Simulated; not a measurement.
**BN: core levels**

Wanted: core-level energies of BN, as photoemission would probe them. The cell is a structure deposited in the COD. Planned: a relaxation, then the dielectric response, then core holes.

The COD entry's cell or inner coordinates are ideal or old and differ from later refinements, so a difference from it is no clean test against experiment.

Computed with an electronic-structure code (DFT, PBE, plane-wave PAW, default files, scalar-relativistic, unless a step's input says otherwise).

1 further run of the same task is left out (it didn't finish).

**Measured values to compare with.**

Q: Is the gap direct or indirect, and at what energy does it appear?

A: In bulk crystals it is indirect. Photoluminescence at 8 K from crystals grown at high pressure and temperature shows phonon-assisted lines at 5.76, 5.79, 5.86 and 5.89 eV, which the authors take as proof of an indirect gap [3]. Reflectance of a bulk crystal at 10 K has a maximum at 6.1 eV, assigned to direct excitons [6]. A film laid down on sapphire by pulsed laser deposition absorbs most strongly near 214 nm at room temperature, and a Tauc plot was read as a direct gap of about 5.95 eV [8]. That reading is doubtful as a band gap, since the Tauc construction assumes band-to-band absorption without excitonic effects and the edge here is strongly excitonic. An exciton lies below the quasiparticle gap of its own kind, direct or indirect, by its binding energy, some tenths of an eV, and the phonon-assisted lines lie lower still by the energy of the emitted phonon.

Q: How wide are the valence bands?

A: Angle-resolved photoemission at 25 K, on a bulk-like flake exfoliated onto Nb-doped TiO₂, gives 6.8 eV for the π band and 19.4 eV for the π and σ bands together [5].

Q: What are the zone-centre phonon frequencies?

A: The high-frequency in-plane E₂g Raman mode lies at 1366.6 ± 0.2 cm⁻¹ as a mean over six bulk crystals [1], and at 1365.46 ± 0.04 cm⁻¹ in a floating-zone crystal of natural isotopic composition at 295 K [2]. The difference of 1.1 cm⁻¹ exceeds both stated errors and may come from spectrometer calibration. The interlayer shear mode of the same floating-zone crystal is at 51.78 ± 0.09 cm⁻¹ [2]. The infrared-active in-plane E₁u TO mode, fitted to room-temperature reflectance of three epitaxial films on sapphire between 8 and 60 nm thick, falls between 1367.15 and 1368.66 cm⁻¹ [7]; strain may contribute to this spread.

Q: How strongly do the layers bind?

A: Force microscopy on small mesas in ambient air at room temperature gives a cohesion energy of 0.326 ± 0.026 J/m² when the layers are pulled apart and 0.372 ± 0.015 J/m² when they are sheared [4]. The authors suggest that a little friction raises the shear result [4]. The first value is therefore the better one to set beside a calculated interlayer binding energy.

Q: What does pressure do?

A: Earlier work quoted in [3] found that the absorption edge moves down by 36 ± 1 meV/GPa up to 2.3 GPa. Other earlier measurements, also quoted there, show the high- and low-frequency E₂g modes rising by about 4 and 5 cm⁻¹/GPa between 0 and 11 GPa, and place the change to wurtzite BN near 13 GPa [3]. That pressure probably marks a kinetic onset on compression, so it is not a test of the enthalpy crossing between the two phases.

Sources

[1] "Raman Signature and Phonon Dispersion of Atomically Thin Boron Nitride" (2020, arXiv:2008.01656)
[2] "Growth of hexagonal BN crystals by traveling-solvent floating zone" (2024, arXiv:2412.17195)
[3] "Spontaneous emission of color centers at 4eV in hexagonal boron nitride under hydrostatic pressure" (2019, arXiv:1905.07985)
[4] "Direct measurements of interfacial adhesion in 2D materials and van der Waals heterostructures in ambient air" (2020, doi:10.1038/s41467-020-19411-7)
[5] "Electronic Structure of Exfoliated and Epitaxial Hexagonal Boron Nitride" (2018, arXiv:1807.11252)
[6] "Direct band-gap crossover in epitaxial monolayer boron nitride" (2019, doi:10.1038/s41467-019-10610-5)
[7] "Temperature induced giant shift of phonon energy in epitaxial boron nitride layers" (2022, arXiv:2204.12905)
[8] "Unidirectional domain growth of hexagonal boron nitride thin films" (2022, arXiv:2208.09469)

The values used for the comparison:

From “Pure & crystallized 2D Boron Nitride sheets synthesized via a novel process coupling both PDCs and SPS methods”, 2016, pmc:4740893, for a ceramic of BN: core level (photoemission) 190.7 eV; core level (photoemission) 398.6 eV.

The results are compared with them further down.

## (1) The structure to begin with

Symmetry: P6_3/mmc, No. 194, hexagonal system. The conventional cell has a = 2.498 Å, b = 2.498 Å, c = 6.636 Å, α = 90.00°, β = 90.00°, γ = 120.00°. Around B (site symmetry -6m2) lie 3 N at 1.44 Å. Around N (site symmetry -6m2) lie 3 B at 1.44 Å.

As a file:

```cif
data_structure
_symmetry_space_group_name_H-M 'P 1'
_symmetry_Int_Tables_number 1
_cell_length_a 2.4982
_cell_length_b 2.4982
_cell_length_c 6.6357
_cell_angle_alpha 90.000
_cell_angle_beta 90.000
_cell_angle_gamma 120.000
_cell_volume 35.87
loop_
_atom_site_label
_atom_site_type_symbol
_atom_site_fract_x
_atom_site_fract_y
_atom_site_fract_z
_atom_site_occupancy
B1 B 0.33333 0.66667 0.25000 1
B2 B 0.66667 0.33333 0.75000 1
N1 N 0.33333 0.66667 0.75000 1
N2 N 0.66667 0.33333 0.25000 1
```

## (2) Relaxation of the positions

Input file input.yaml:

```yaml
crystal:
  lattice:
    - [2.49824, 0.0, 0.0]
    - [-1.24912, 2.1635393048, 0.0]
    - [0.0, 0.0, 6.6357]
  atoms:
    - { symbol: B, position: [0.3333333333, 0.6666666667, 0.25] }
    - { symbol: B, position: [0.6666666667, 0.3333333333, 0.75] }
    - { symbol: "N", position: [0.3333333333, 0.6666666667, 0.75] }
    - { symbol: "N", position: [0.6666666667, 0.3333333333, 0.25] }
kpoints:
  mp_grid: { grid: [13, 13, 4] }
scf:
  occupations: { method: fermi_dirac, width: 0.02 }
hamiltonian:
  xc: pbe
  pseudopotentials: { kind: paw }
output:
  forces: true
  stress: true
  populations: true
  efg:
    quadrupole_moments_barn: { B: 0.04059, "N": 0.02044 }
    contact_densities: true
relax:
  f_tol: 0.02
  max_steps: 60
```

Started as:

```console
> dft run input.yaml --threads 1 --pin off --max-ram 3072MiB --backend cpu --events-out ev --progress --plain --runs-dir out
```

Output, cut to the lines that bear on the results:

```text
Warning: output.stress: scf.convergence.dr2_threshold = 1e-7 eV (the SCF's general default) is looser than the 4e-10 eV advised for a printed stress (1e-10 eV for each atom of the cell: 4). What an SCF threshold leaves in a stress goes as its square root, and in the free energy as the [...]
Warning: RAYON_NUM_THREADS=1 ignored (pool sized by the plan → 1); use --threads N
[...]
Pseudopotentials: kind: paw
Pseudopotential: B, paw, valence charge 3, recommended cutoff 420 eV (normal), B.paw
Pseudopotential: N, paw, valence charge 5, recommended cutoff 420 eV (normal), N.paw
Functional definition: PBE
[...]
Crystal: 4 atoms, lattice volume = 35.866 Å³
Basis set: ecut = 420 eV, 689 PW (Γ), exchange–correlation on 36×36×90 points (8 copies of the dense FFT grid, shifted against one another)
Bands: 12, of which v1, the nominal top of the filled ones, is band 8 counted from 1 (7 counted from 0)
Symmetry: 24 space group operations
Space group: P63/mmc (ITA 194), of the structure as read, at distance tolerance 3.3e-5 Å
k-points: 63 of 676
[...]
SCF iter   1: F=—  HF=-1084.800423 eV  |F-HF|=—  |Δ(HF+E_count)|=         —  Δρ=1.47e-3  dr2=2.08e-4  ethr=1.77e-3  ⟨swp⟩=6.3  Hψ=4719  notcnv=0
[...]
SCF iter   6: F=-1084.801856 eV  HF=-1084.801856 eV  |F-HF|=2.18e-10  |Δ(HF+E_count)|=   9.68e-9  Δρ=6.29e-7  dr2=8.12e-11  ethr=2.86e-11  ⟨swp⟩=1.2  Hψ=2278  notcnv=0
[...]
relax step   1: F+E_penalty+E_count = -1084.80185555 eV  Δ(F+E_penalty+E_count) = +0.000e0 eV  max|allowed force component| = 9.414e-16 eV/Å  Δτ_max = 0.0000 Å  (6 SCF iters, accepted)
NSCF: frozen V_eff on 63 k-points
[...]
       -0.000000       6.119201       0.000000
        0.000000       0.000000       2.984444
  P = ⅓ Tr σ = 5.0743 GPa (50.743 kbar)
--- PAW observables at the nuclei: V_zz in 10²¹ V/m², potentials from the cell's mean, atoms counted from 1 ---
  atom   1  B  V_zz =    +2.831258   η = 0.0000   by run symmetry: allowed   C_q = +2.7788 MHz
            electrostatic potential = -322.385595 V   contact ρ = 486.893725 e/Å³
  atom   2  B  V_zz =    +2.831258   η = 0.0000   by run symmetry: allowed   C_q = +2.7788 MHz
            electrostatic potential = -322.385595 V   contact ρ = 486.893725 e/Å³
  atom   3  N  V_zz =    -0.261317   η = 0.0000   by run symmetry: allowed   C_q = -0.1292 MHz
            electrostatic potential = -512.228980 V   contact ρ = 1411.214929 e/Å³
  atom   4  N  V_zz =    -0.261317   η = 0.0000   by run symmetry: allowed   C_q = -0.1292 MHz
            electrostatic potential = -512.228980 V   contact ρ = 1411.214929 e/Å³
--- Band table (eV; the first three rows and the last of 63) ---
  k-point 0: bands = ["-13.0436", "-12.7483", "-1.4564", "0.6704", "3.4722", "3.4722", "3.5094", "3.5094", "10.0608", "15.1420", "16.4271", "16.4271"]
[...]
--- Relaxed structure (1 steps of the walk, 1 accepted, 0 SCFs on fresh bases) ---
  F+E_penalty+E_count = -1084.80185555 eV   max|allowed force component| = 9.414e-16 eV/Å
  atoms:
    - { symbol: B, position: [0.33333333333333326, 0.6666666666666665, 0.24999999999999997] }
    - { symbol: B, position: [0.6666666666666665, 0.33333333333333326, 0.7499999999999999] }
    - { symbol: N, position: [0.33333333333333326, 0.6666666666666665, 0.7499999999999999] }
    - { symbol: N, position: [0.6666666666666665, 0.33333333333333326, 0.24999999999999997] }
--- Löwdin populations: 4 sites ---
  site symbol       q [e]
     0      B      2.6043
     1      B      2.6043
     2      N      5.3379
     3      N      5.3379
  spilling = 0.007228 (of n_electrons = 16.000000)
```

It took 4.5 s on 1 thread of Intel Xeon Platinum 8375C at 2.90GHz (Ice Lake), shared host; peak memory 0.41 GiB.

No atom moved: the forces were under the tolerance from the start.

State: gap on the mesh 4.31 eV, largest force 0.000 eV/Å, pressure 5.1 GPa.

The printed gradients, by site:

| site | atoms | first shell | V_zz (10²¹ V/m²) | η | C_Q (MHz) |
| --- | --- | --- | --- | --- | --- |
| B | 1, 2 | 3 N at 1.44 Å | 2.83 | 0.00 | 2.78 (¹¹B) |
| N | 3, 4 | 3 B at 1.44 Å | -0.26 | 0.00 | -0.129 (¹⁴N) |

V_zz is the principal component of the electric field gradient with the largest magnitude, η = (V_xx − V_yy)/V_zz and C_Q = eQV_zz/h. Quadrupole moments are those of Pyykkö's year-2017 table.

Direction of the V_zz axis (Cartesian unit vector):

| site | atom | x | y | z |
| --- | --- | --- | --- | --- |
| B | 1 | 0.00 | 0.00 | 1.00 |
| N | 3 | 0.00 | 0.00 | 1.00 |

## (3) Response to an electric field

input.yaml, as its differences from that of step 2:

```diff
@@ -13,3 +13,3 @@
 scf:
-  occupations: { method: fermi_dirac, width: 0.02 }
+  occupations: { method: fixed }
 hamiltonian:
@@ -19,9 +19,3 @@
   forces: true
-  stress: true
-  populations: true
-  efg:
-    quadrupole_moments_barn: { B: 0.04059, "N": 0.02044 }
-    contact_densities: true
-relax:
-  f_tol: 0.02
-  max_steps: 60
+dielectric:
+  field_mesh: kpoints
```

Started as:

```console
> dft run input.yaml --threads 1 --pin off --max-ram 3072MiB --backend cpu --events-out ev --progress --plain --runs-dir out
```

Output, cut to the lines that bear on the results:

```text
Warning: RAYON_NUM_THREADS=1 ignored (pool sized by the plan → 1); use --threads N
[...]
Pseudopotentials: kind: paw
Pseudopotential: B, paw, valence charge 3, recommended cutoff 420 eV (normal), B.paw
Pseudopotential: N, paw, valence charge 5, recommended cutoff 420 eV (normal), N.paw
Functional definition: PBE
[...]
Crystal: 4 atoms, lattice volume = 35.866 Å³
Basis set: ecut = 420 eV, 689 PW (Γ), exchange–correlation on 36×36×96 points (8 copies of the dense FFT grid, shifted against one another)
Bands: 12, of which v1, the nominal top of the filled ones, is band 8 counted from 1 (7 counted from 0)
Symmetry: 24 space group operations
k-points: 189 of 676 (irreducible under 2 space group operations, time reversal used)
[...]
SCF iter   1: F=—  HF=-1084.800430 eV  |F-HF|=—  |Δ(HF+E_count)|=         —  Δρ=1.47e-3  dr2=2.08e-4  ethr=1.77e-3  ⟨swp⟩=5.1  Hψ=11870  notcnv=0  defer=337
[...]
  ε∞ (high-frequency dielectric tensor):
        4.738987     0.000000     0.000000
        0.000000     4.738987     0.000000
       -0.000000     0.000000     2.688573
  Born effective charges Z* (e; rows j = field, columns β = displacement):
    site 0:
         2.71175   -0.00000   -0.00000
        -0.00000    2.71175    0.00000
         0.00000    0.00000    0.74389
    site 1:
         2.71175   -0.00000   -0.00000
        -0.00000    2.71175    0.00000
         0.00000    0.00000    0.74389
    site 2:
        -2.71175    0.00000    0.00000
         0.00000   -2.71175   -0.00000
         0.00000   -0.00000   -0.74389
    site 3:
        -2.71175    0.00000    0.00000
         0.00000   -2.71175   -0.00000
         0.00000   -0.00000   -0.74389
  Z* charge neutrality: 1.423e-5 e pre-enforcement
  k-mesh period / interband length: 26.5 Å / 1.11 Å = 23.82 at k = (0.0000, 0.0000, 0.0000), direct gap 6.551 eV — 14 or more, which is no proof of convergence
```

Wall time 29 s (1 thread of Intel Xeon Platinum 8375C at 2.90GHz (Ice Lake), shared host); peak memory 0.57 GiB.

Principal values of ε∞: 2.69, 4.74, 4.74; mean 4.06.

| element | atoms | principal values of Z* (e) | mean |
| --- | --- | --- | --- |
| B | 1, 2 | +0.74, +2.71, +2.71 | +2.05 |
| N | 3, 4 | -2.71, -2.71, -0.74 | -2.05 |

## (4) Core levels

Input file input.yaml:

```yaml
crystal:
  lattice:
    - [7.4947200001, 0.0, 0.0]
    - [-3.74736, 6.4906179143, 0.0]
    - [0.0, 0.0, 6.6357]
  atoms:
    - { symbol: B, position: [0.1111111111, 0.2222222222, 0.25] }
    - { symbol: B, position: [0.1111111111, 0.5555555556, 0.25] }
    - { symbol: B, position: [0.1111111111, 0.8888888889, 0.25] }
    - { symbol: B, position: [0.4444444444, 0.2222222222, 0.25] }
    - { symbol: B, position: [0.4444444444, 0.5555555556, 0.25] }
    - { symbol: B, position: [0.4444444444, 0.8888888889, 0.25] }
    - { symbol: B, position: [0.7777777778, 0.2222222222, 0.25] }
    - { symbol: B, position: [0.7777777778, 0.5555555556, 0.25] }
    - { symbol: B, position: [0.7777777778, 0.8888888889, 0.25] }
    - { symbol: B, position: [0.2222222222, 0.1111111111, 0.75] }
    - { symbol: B, position: [0.2222222222, 0.4444444444, 0.75] }
    - { symbol: B, position: [0.2222222222, 0.7777777778, 0.75] }
    - { symbol: B, position: [0.5555555556, 0.1111111111, 0.75] }
    - { symbol: B, position: [0.5555555556, 0.4444444444, 0.75] }
    - { symbol: B, position: [0.5555555556, 0.7777777778, 0.75] }
    - { symbol: B, position: [0.8888888889, 0.1111111111, 0.75] }
    - { symbol: B, position: [0.8888888889, 0.4444444444, 0.75] }
    - { symbol: B, position: [0.8888888889, 0.7777777778, 0.75] }
    - { symbol: "N", position: [0.1111111111, 0.2222222222, 0.75] }
    - { symbol: "N", position: [0.1111111111, 0.5555555556, 0.75] }
    - { symbol: "N", position: [0.1111111111, 0.8888888889, 0.75] }
    - { symbol: "N", position: [0.4444444444, 0.2222222222, 0.75] }
    - { symbol: "N", position: [0.4444444444, 0.5555555556, 0.75] }
    - { symbol: "N", position: [0.4444444444, 0.8888888889, 0.75] }
    - { symbol: "N", position: [0.7777777778, 0.2222222222, 0.75] }
    - { symbol: "N", position: [0.7777777778, 0.5555555556, 0.75] }
    - { symbol: "N", position: [0.7777777778, 0.8888888889, 0.75] }
    - { symbol: "N", position: [0.2222222222, 0.1111111111, 0.25] }
    - { symbol: "N", position: [0.2222222222, 0.4444444444, 0.25] }
    - { symbol: "N", position: [0.2222222222, 0.7777777778, 0.25] }
    - { symbol: "N", position: [0.5555555556, 0.1111111111, 0.25] }
    - { symbol: "N", position: [0.5555555556, 0.4444444444, 0.25] }
    - { symbol: "N", position: [0.5555555556, 0.7777777778, 0.25] }
    - { symbol: "N", position: [0.8888888889, 0.1111111111, 0.25] }
    - { symbol: "N", position: [0.8888888889, 0.4444444444, 0.25] }
    - { symbol: "N", position: [0.8888888889, 0.7777777778, 0.25] }
kpoints:
  mp_grid: { grid: [3, 3, 3] }
scf:
  occupations: { method: fixed }
hamiltonian:
  xc: pbe
  pseudopotentials: { kind: paw }
output:
  forces: true
  efg:
    quadrupole_moments_barn: { B: 0.04059, "N": 0.02044 }
    contact_densities: true
  core_levels:
    shells: { B: "1s", "N": "1s" }
    counted_from: valence_top
    eps_inf: [4.739, 4.739, 2.689]
```

Started as:

```console
> dft run input.yaml --threads 1 --pin off --max-ram 3072MiB --backend cpu --events-out ev --progress --plain --runs-dir out
```

Output, cut to the lines that bear on the results:

```text
Warning: RAYON_NUM_THREADS=1 ignored (pool sized by the plan → 1); use --threads N
[...]
Pseudopotentials: kind: paw
Pseudopotential: B, paw, valence charge 3, recommended cutoff 420 eV (normal), B.paw
Pseudopotential: N, paw, valence charge 5, recommended cutoff 420 eV (normal), N.paw
Functional definition: PBE
[...]
Crystal: 36 atoms, lattice volume = 322.796 Å³
Basis set: ecut = 420 eV, 6335 PW (Γ), exchange–correlation on 108×108×90 points (8 copies of the dense FFT grid, shifted against one another)
Bands: 108, of which v1, the nominal top of the filled ones, is band 72 counted from 1 (71 counted from 0)
Symmetry: 216 space group operations
Space group: P63/mmc (ITA 194), of the structure as read, at distance tolerance 6.9e-5 Å
k-points: 6 of 27
[...]
SCF iter   1: F=—  HF=-9763.202593 eV  |F-HF|=—  |Δ(HF+E_count)|=         —  Δρ=1.45e-3  dr2=2.03e-3  ethr=1.77e-3  ⟨swp⟩=4.8  Hψ=2383  notcnv=0  defer=187
[...]
  the holes have spin, beside a run without
  atom         alike  shell      binding/eV   shift/eV difference/eV images/eV   SCF
  B 0             18     1s         187.979     +0.000       182.392    +0.751    12
  N 18            18     1s         395.869     +0.000       390.299    +0.751    12
  the dataset of B with a 1s hole: scattering error 0.000 eV (0.000 eV in the local channel); free atom: scalar-relativistic, large and small components
  the dataset of N with a 1s hole: scattering error 0.002 eV (0.002 eV in the local channel); free atom: scalar-relativistic, large and small components
  B 0 1s: large_charge_moments, no_plateau
  N 18 1s: no_plateau
  the highest filled level without a hole stands at 4.7727 eV, at the point (0.0000, 0.0000, 0.3333)
  B 0 1s: the alignment adds +0.0629 eV (standard deviation 0.2420 over 23 far atoms)
  N 18 1s: the alignment adds +0.0470 eV (standard deviation 0.1994 over 23 far atoms)
  a level is its difference with the images' term at an eps_inf of [4.739, 4.739, 2.689], the alignment and the highest filled level
```

It took 2.5 min on 1 thread of Intel Xeon Platinum 8375C at 2.90GHz (Ice Lake), shared host; peak memory 0.9 GiB.

Binding energies from the valence-band top:

| atom | shell | alike | binding, weighted centre (eV) | shift (eV) | image term (eV) | lines (eV) |
| --- | --- | --- | --- | --- | --- | --- |
| B 1 | 1s | 18 | 187.98 | +0.00 | 0.75 | one |
| N 19 | 1s | 18 | 395.87 | +0.00 | 0.75 | one |

Atoms are counted from 1 here and from 0 in the log's table.

Simulated B 1s line (Gaussians 0.5 eV wide):

binding energy (eV), intensity and a bar:
```
   185.48          0 
   185.75          0 
   186.00          0 
   186.26          0 
   186.53          0 
   186.80          0 
   187.05          0 
   187.32          1 
   187.59         18 ######
   187.85         84 ##############################
   188.10         84 ##############################
   188.37         18 ######
   188.64          1 
   188.91          0 
   189.16          0 
   189.43          0 
   189.69          0 
   189.96          0 
   190.21          0 
   190.48          0
```

## (5) What came out

| quantity | value |
| --- | --- |
| ε∞, principal values | 2.69, 4.74, 4.74 |
| B 1s binding energy | 187.98 eV |
| N 1s binding energy | 395.87 eV |
| state (step 2) | gap on the mesh 4.31 eV, largest force 0.000 eV/Å, pressure 5.1 GPa |
| V_zz by site, step 2 (10²¹ V/m²) | B 2.83, N -0.26 |
| largest C_Q in size, step 2 | 2.78 MHz, ¹¹B at B |

The electronic dielectric constant averages 4.1 and is anisotropic (2.7 to 4.7). The levels are counted from the valence top. Absolute values at this level can be off by an eV or more. Multiplets and satellites aren't calculated. A hole's nearest image is 6.6 Å away in this 36-atom cell. The program doubts some values: the hole's higher moments are large (B); the potential far from the hole hasn't levelled off (B, N). Site B (3 N at 1.44 Å) carries the largest gradient. Measured lines: B 1s, 190.7 eV (ceramic; “Pure & crystallized 2D Boron Nitride sheets synthesized via a novel process coupling both PDCs and SPS methods”, 2016, pmc:4740893); N 1s, 398.6 eV (ceramic; “Pure & crystallized 2D Boron Nitride sheets synthesized via a novel process coupling both PDCs and SPS methods”, 2016, pmc:4740893). Their zero need not be the one used here. At this cell the PBE pressure is 5 GPa, so with PBE the cell would grow if it were relaxed.

The gaps are Kohn-Sham values of a semilocal functional, not quasiparticle or optical gaps. Such gaps usually fall short of the measured ones.
